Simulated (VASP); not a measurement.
# KAu5 (P6/mmm) in VASP: single point with PBE

Aim: the single point of KAu5 with PBE.

All numbers are computed with VASP 6.6.1; they aren't measurements. Logs are shortened: lines on timing, memory, paths and dates and some standing lists are left out, and cuts for length are marked.

## 1. Starting point

It takes space group P6/mmm (No. 191, hexagonal). Conventional cell: a = 5.734 Å, b = 5.734 Å, c = 4.521 Å, α = 90.00°, β = 90.00°, γ = 120.00°. K (site symmetry 6/mmm) is surrounded by 18 Au at 3.31 to 3.65 Å. Around Au (site symmetry -6m2) lie 6 Au at 2.80 Å. Around Au (site symmetry mmm) lie 8 Au at 2.80 to 2.87 Å.

The cell comes from a database or a generator and needn't be the stable form of this composition.

## 2. Single point, PBE

INCAR reads:

```
SYSTEM = KAu5
PREC = Accurate
ENCUT = 520
EDIFF = 1E-7
ISMEAR = 0
SIGMA = 0.1
LREAL = .False.
LASPH = .True.
NELM = 100
ALGO = Fast
ISIF = 2
LWAVE = .False.
LCHARG = .False.
GGA = PE
NBANDS = 41
```

KPOINTS reads:

```
regular mesh
0
Gamma
  6 6 4
  0 0 0
```

POSCAR reads:

```
KAu5
1.0
    5.7339935300      0.0000000000      0.0000000000
   -2.8669967700      4.9657840700      0.0000000000
    0.0000000000      0.0000000000      4.5209665300
K Au
1 5
Direct
    0.0000000000      0.0000000000      0.0000000000
    0.6666666900      0.3333333400      0.0000000000
    0.5000000000      0.0000000000      0.5000000000
    0.5000000000      0.5000000000      0.5000000000
    0.0000000000      0.5000000000      0.5000000000
    0.3333333400      0.6666666900      0.0000000000
```

Potentials or basis: VASP PAW PBE potentials, release 64 (K_sv, Au).

Started as:

```bash
$ cat potpaw_PBE.64/K_sv/POTCAR potpaw_PBE.64/Au/POTCAR > POTCAR
$ mpirun -np 1 vasp_std > vasp.out
```

OUTCAR:

```text
SYSTEM = KAu5
   PREC = Accurate
   ENCUT = 520
   EDIFF = 1E-7
   ISMEAR = 0
   LREAL = .False.
   LASPH = .True.
   NELM = 100
   ISIF = 2
   GGA = PE

 ion  position               nearest neighbor table
   1  0.000  0.000  0.000-   2 3.31   6 3.31   6 3.31   2 3.31   2 3.31   6 3.31   3 3.65   3 3.65
                             3 3.65   3 3.65   4 3.65   4 3.65   4 3.65   4 3.65   5 3.65   5 3.65
   2  0.667  0.333  0.000-   5 2.80   5 2.80   3 2.80   3 2.80   4 2.80   4 2.80   6 3.31   1 3.31
                             6 3.31   1 3.31   1 3.31   6 3.31
   3  0.500  0.000  0.500-   6 2.80   6 2.80   2 2.80   2 2.80   5 2.87   5 2.87   4 2.87   4 2.87
                             1 3.65   1 3.65   1 3.65   1 3.65
   4  0.500  0.500  0.500-   2 2.80   6 2.80   2 2.80   6 2.80   5 2.87   5 2.87   3 2.87   3 2.87
                             1 3.65   1 3.65   1 3.65   1 3.65
   5  0.000  0.500  0.500-   2 2.80   2 2.80   6 2.80   6 2.80   4 2.87   4 2.87   3 2.87   3 2.87
                             1 3.65   1 3.65   1 3.65   1 3.65
   6  0.333  0.667  0.000-   3 2.80   3 2.80   5 2.80   5 2.80   4 2.80   4 2.80   2 3.31   1 3.31
                             2 3.31   1 3.31   1 3.31   2 3.31

  LATTYP: Found a hexagonal cell.
 ALAT       =     5.7339935300
 C/A-ratio  =     0.7884498834

  Lattice vectors:

 A1 = (   5.7339935300,   0.0000000000,   0.0000000000)
 A2 = (  -2.8669967700,   4.9657840700,   0.0000000000)
 A3 = (   0.0000000000,   0.0000000000,   4.5209665300)

Analysis of symmetry for initial positions (statically):
=====================================================================
 Subroutine PRICEL returns:
 Original cell was already a primitive cell.

 Routine SETGRP: Setting up the symmetry group for a
 hexagonal supercell.

 Subroutine GETGRP returns: Found 24 space group operations
 (whereof 24 operations were pure point group operations)
 out of a pool of 24 trial point group operations.

The static configuration has the point symmetry D_6h.

Analysis of symmetry for dynamics (positions and initial velocities):
=====================================================================
 Subroutine PRICEL returns:
 Original cell was already a primitive cell.

 Routine SETGRP: Setting up the symmetry group for a
 hexagonal supercell.

 Subroutine GETGRP returns: Found 24 space group operations
 (whereof 24 operations were pure point group operations)
 out of a pool of 24 trial point group operations.

The dynamic configuration has the point symmetry D_6h.

 Subroutine INISYM returns: Found 24 space group operations
 (whereof 24 operations are pure point group operations),
 and found     1 'primitive' translations

----------------------------------------------------------------------------------------

                                     Primitive cell

  volume of cell :     128.7290

  direct lattice vectors                    reciprocal lattice vectors
     5.733993530  0.000000000  0.000000000     0.174398523  0.100689034  0.000000000
    -2.866996770  4.965784070  0.000000000     0.000000000  0.201378068  0.000000000
     0.000000000  0.000000000  4.520966530     0.000000000  0.000000000  0.221191640

  length of vectors
     5.733993530  5.733993539  4.520966530     0.201378068  0.201378068  0.221191640

  position of ions in fractional coordinates (direct lattice)
     0.000000000  0.000000000  0.000000000
     0.666666690  0.333333340  0.000000000
     0.500000000  0.000000000  0.500000000
     0.500000000  0.500000000  0.500000000
     0.000000000  0.500000000  0.500000000
     0.333333340  0.666666690  0.000000000

  ion indices of the primitive-cell ions
   primitive index   ion index
                 1           1
                 2           2
                 3           3
                 4           4
                 5           5
                 6           6

----------------------------------------------------------------------------------------

 KPOINTS: regular mesh

Automatic generation of k-mesh.
 Grid dimensions read from file:
 generate k-points for:    6    6    4

 Generating k-lattice:

  Cartesian coordinates                     Fractional coordinates (reciprocal lattice)
     0.029066420  0.016781506  0.000000000     0.166666667 -0.000000000  0.000000000
     0.000000000  0.033563011  0.000000000     0.000000000  0.166666667  0.000000000
     0.000000000  0.000000000  0.055297910     0.000000000  0.000000000  0.250000000

  Length of vectors
     0.033563011  0.033563011  0.055297910

  Shift w.r.t. Gamma in fractional coordinates (k-lattice)
     0.000000000  0.000000000  0.000000000

 Subroutine IBZKPT returns following result:
 ===========================================

 Found     21 irreducible k-points:

 Following reciprocal coordinates:
            Coordinates               Weight
  0.000000  0.000000  0.000000      1.000000
  0.166667 -0.000000  0.000000      6.000000
  0.333333 -0.000000  0.000000      6.000000
  0.500000  0.000000  0.000000      3.000000
  0.166667  0.166667  0.000000      6.000000
  0.333333  0.166667  0.000000     12.000000
[... 13 lines left out ...]
  0.333333  0.166667  0.500000     12.000000
  0.333333  0.333333  0.500000      2.000000
   k-points           NKPTS =     21   k-points in BZ     NKDIM =     21   number of bands    NBANDS=     41
   number of dos      NEDOS =    301   number of ions     NIONS =      6
   total plane-waves  NPLWV =  82944
   dimension x,y,z NGX =    48 NGY =   48 NGZ =   36
   dimension x,y,z NGXF=    96 NGYF=   96 NGZF=   72
   ions per type =               1   5
   NGX,Y,Z   is equivalent  to a cutoff of  13.92, 13.92, 13.24 a.u.
   NGXF,Y,Z  is equivalent  to a cutoff of  27.83, 27.83, 26.48 a.u.
 SYSTEM =  KAu5
   PREC   = accura    normal or accurate (medium, high low for compatibility)
   ISTART =      0    job   : 0-new  1-cont  2-samecut
   ICHARG =      2    charge: 1-file 2-atom 10-const
   ISPIN  =      1    spin polarized calculation?
   LNONCOLLINEAR =      F non collinear calculations
   LSORBIT =      F    spin-orbit coupling
   LASPH  =      T    aspherical Exc in radial PAW
   ENCUT  =  520.0 eV  38.22 Ry    6.18 a.u.  10.66 10.66  8.41*2*pi/ulx,y,z
   NELM   =    100;   NELMIN=  2; NELMDL= -5     # of ELM steps
   EDIFF  = 0.1E-06   stopping-criterion for ELM
   LREAL  =      F    real-space projection
   EDIFFG = 0.1E-05   stopping-criterion for IOM
   NSW    =      0    number of steps for IOM
   IBRION =     -1    ionic relax: 0-MD 1-quasi-New 2-CG
   NFREE  =      0    steps in history (QN), initial steepest desc. (CG)
   ISIF   =      2    stress and relaxation
   ISYM   =      2    0-nonsym 1-usesym 2-fastsym
   POTIM  = 0.5000    time-step for ionic-motion
   TEBEG  =    0.0;   TEEND  =   0.0 temperature during run
   PSTRESS=    0.0 pullay stress
   NELECT =      64.0000    total number of electrons
   NUPDOWN=      -1.0000    fix difference up-down
   EMIN   =  10.00;   EMAX   =-10.00  energy-range for DOS
   EFERMI =   0.00;   METHOD = LEGACY
   ISMEAR =     0;   SIGMA  =   0.10  broadening in eV -4-tet -1-fermi 0-gaus
   EFERMI_NEDOS =   21; number of points for ismear=-14 and -15
   IALGO  =     68    algorithm
   IMIX   =      4    mixing-type and parameters
     AMIX     =   0.40;   BMIX     =  1.00
     AMIX_MAG =   1.60;   BMIX_MAG =  1.00
  volume/ion in A,a.u.               =      21.45       144.78
  Fermi-wavevector in a.u.,A,eV,Ry     =   1.296909  2.450802 22.884618  1.681972
  Thomas-Fermi vector in A             =   2.428335
   LORBIT       =      0    0 simple, 1 ext, 2 COOP (PROOUT), +10 PAW based schemes
   GGA     = PE    functional components
   LHFCALC =     F    Hartree Fock is set to
   AEXX    =    0.0000 exact exchange contribution
   IVDW    =     0    specifies the selected vdW correction
   LEPSILON=     F    determine dielectric tensor
   LRPA    =     F    only Hartree local field effects (RPA)
 non-spin polarized calculation
 RMM-DIIS sequential band-by-band and
 Gauss-broadening in eV      SIGMA  =   0.10
  energy-cutoff  :      520.00
  volume of cell :      128.73
 maximum number of plane-waves:      3497
 NGX is ok and might be reduce to    48
   NGX = 21   NGY = 21   NGZ = 17

 number of electron      64.0000014 magnetization

 Free energy of the ion-electron system (eV)
  ---------------------------------------------------
  ext. energy  EPLUGINS =         0.00000000
  ---------------------------------------------------
  free energy    TOTEN  =       -18.52630912 eV

  energy without entropy =      -18.52317735  energy(sigma->0) =      -18.52474323

 E-fermi :   6.0047     XC(G=0): -10.8685

 val. band max:        5.9624345834   @ k =   0.0000   0.0000   0.5000
 cond. band min:       6.1266446228   @ k =   0.1667   0.1667   0.2500
 fundamental gap:      0.1642100394
 Fermi energy:         6.0046872558

 k-point     1 :       0.0000    0.0000    0.0000
  band No.  band energies     occupation
      1     -24.0093      2.00000
      2      -7.5813      2.00000
      3      -7.5813      2.00000
      4      -7.5353      2.00000
      5      -2.6906      2.00000
      6      -0.3815      2.00000
[... 33 lines left out ...]
     40      13.3348      0.00000
     41      13.5060      0.00000

 k-point     2 :       0.1667   -0.0000    0.0000
  band No.  band energies     occupation
      1     -24.0091      2.00000
      2      -7.5909      2.00000
      3      -7.5815      2.00000
      4      -7.5363      2.00000
      5      -2.5082      2.00000
      6      -0.2583      2.00000
[... 33 lines left out ...]
     40      13.3432      0.00000
     41      13.3468      0.00000

 k-point     3 :       0.3333   -0.0000    0.0000
  band No.  band energies     occupation
      1     -24.0088      2.00000
      2      -7.6088      2.00000
      3      -7.5819      2.00000
      4      -7.5382      2.00000
      5      -2.0313      2.00000
      6      -0.1104      2.00000
[... 743 lines left out ...]
      2      -7.6052      2.00000
      3      -7.5903      2.00000
      4      -7.5774      2.00000
      5      -0.4798      2.00000
      6      -0.4262      2.00000
[... 33 lines left out ...]
     40      13.2618      0.00000
     41      14.1809      0.00000

 k-point    21 :       0.3333    0.3333    0.5000
  band No.  band energies     occupation
      1     -24.0061      2.00000
      2      -7.6040      2.00000
      3      -7.5841      2.00000
      4      -7.5841      2.00000
      5      -0.1709      2.00000
      6      -0.1709      2.00000
[... 33 lines left out ...]
     40      11.9447      0.00000
     41      14.2408      0.00000

------------------------ aborting loop because EDIFF is reached ----------------------------------------

  FORCE on cell =-STRESS in cart. coord.  units (eV):
  Direction    XX          YY          ZZ          XY          YZ          ZX
  --------------------------------------------------------------------------------------
  -------------------------------------------------------------------------------------
  Total        1.5277304      1.5277304      2.3811418     -0.0000000      0.0000000     -0.0000000
  in kB       19.0143284     19.0143284     29.6359950     -0.0000000      0.0000000     -0.0000000
  external PRESSURE =      22.5548839 kB  Pullay stress =       0.0000000 kB

 VOLUME and BASIS-vectors are now :
 -----------------------------------------------------------------------------
  energy-cutoff  :      520.00
  volume of cell :      128.73
      direct lattice vectors                 reciprocal lattice vectors
     5.733993530  0.000000000  0.000000000     0.174398523  0.100689034  0.000000000
    -2.866996770  4.965784070  0.000000000     0.000000000  0.201378068  0.000000000
     0.000000000  0.000000000  4.520966530     0.000000000  0.000000000  0.221191640

 POSITION                                       TOTAL-FORCE (eV/Angst)
 -----------------------------------------------------------------------------------
      0.00000      0.00000      0.00000         0.000000      0.000000      0.000000
      2.86700      1.65526      0.00000         0.000000      0.000000      0.000000
      2.86700      0.00000      2.26048         0.000000      0.000000      0.000000
      1.43350      2.48289      2.26048         0.000000      0.000000      0.000000
     -1.43350      2.48289      2.26048         0.000000      0.000000      0.000000
     -0.00000      3.31052      0.00000        -0.000000     -0.000000      0.000000
 -----------------------------------------------------------------------------------
    total drift:                               -0.000036     -0.000063     -0.000000

  FREE ENERGIE OF THE ION-ELECTRON SYSTEM (eV)
  ---------------------------------------------------
  free  energy   TOTEN  =       -18.5263091212 eV

  energy  without entropy=      -18.5231773485  energy(sigma->0) =      -18.52474323
```

Run time: 2.4 min. Hardware: 1 thread of Intel Xeon Platinum 8488C (Sapphire Rapids), shared host; peak memory 0.32 GiB.

What came out:

```yaml
Free_energy: -18.5263 eV
Pressure: 2.3 GPa
Band_gap_on_the_k_mesh: none (metal or under the smearing width)
```

Levels at points of the mesh, in eV from the Fermi level:
```tsv
k point	band 28	band 29	band 30	band 31	band 32	band 33	band 34	band 35	band 36	band 37
(0.00, 0.00, 0.00)	-1.72	-1.51	-1.51	-0.85	1.02	1.30	1.30	2.08	2.08	3.65
(0.50, 0.00, 0.00)	-2.84	-2.77	-2.74	-1.52	0.26	0.35	3.12	4.40	4.77	5.04
(0.00, 0.00, 0.50)	-2.37	-1.72	-1.65	-1.65	-0.04	1.44	1.44	2.38	2.38	3.29
(0.50, 0.00, 0.50)	-2.54	-2.42	-1.84	-1.68	-1.67	-0.59	1.85	2.22	2.31	4.68
```
